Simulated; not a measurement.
**CaCd under changes of volume**

One of the cells (27.637 Å³/atom); the others are scaled copies at fixed shape and fractional positions:

```
Cd Ca
1.0
     3.80926    0.00000    0.00000
     0.00000    3.80926    0.00000
     0.00000    0.00000    3.80926
Cd Ca
1 1
Direct
  0.50000 0.50000 0.50000
  0.00000 0.00000 0.00000
```

The cell comes from a database or a generator and needn't be the stable form of this composition.

```yaml
Program: an electronic-structure code
Functional: PBE
Dispersion: D4
Potentials_or_basis: built-in PAW
Cutoff: "420 eV (not typed: the program's choice for these potentials)"
k_mesh: 7 × 7 × 7
Occupations: tetrahedron
Spin: no spin polarisation
```

```tsv
volume (Å³/atom)	energy over the lowest point (meV/atom)	pressure (GPa)
25.979	?	?
26.532	3.75	1.4
27.084	0.59	0.6
27.637	0.00	-0.1
28.190	1.68	-0.7
28.743	5.43	-1.2
29.295	11.01	-1.8
```

Q: What does the run at 25.979 Å³/atom give?

A: Energy over the lowest point 9.76 meV/atom; pressure 2.3 GPa.

Worked out: A Birch-Murnaghan fit of order 3 (a polynomial in V^(-2/3)) to the other rows has its minimum at 27.50 Å³/atom with B0 = V·E''(V) = 34 GPa and B' = 4.4. It gives 9.76 meV/atom at 25.979 Å³/atom, against the run's 9.76, and -dE/dV = 2.2 GPa, against 2.3.

Energies are extrapolated to zero smearing.

Caveats: pairwise dispersion overbinds metals, which lowers pressure and volume; with tetrahedron occupations forces and stress needn't match the slope of the energy.

Time and hardware: 7 timed runs behind this (PBE+D4 single point; inputs of 2 atoms) took 0.63 to 0.71 s of wall time each (median 0.63 s), on 2 threads of Arm Neoverse V2. Launch command: `dft run input.yaml --threads 2 --pin off --max-ram 5632MiB --backend cpu --events-out ev --progress --plain --runs-dir out`. The hosts were shared with other jobs. The program was a development build.
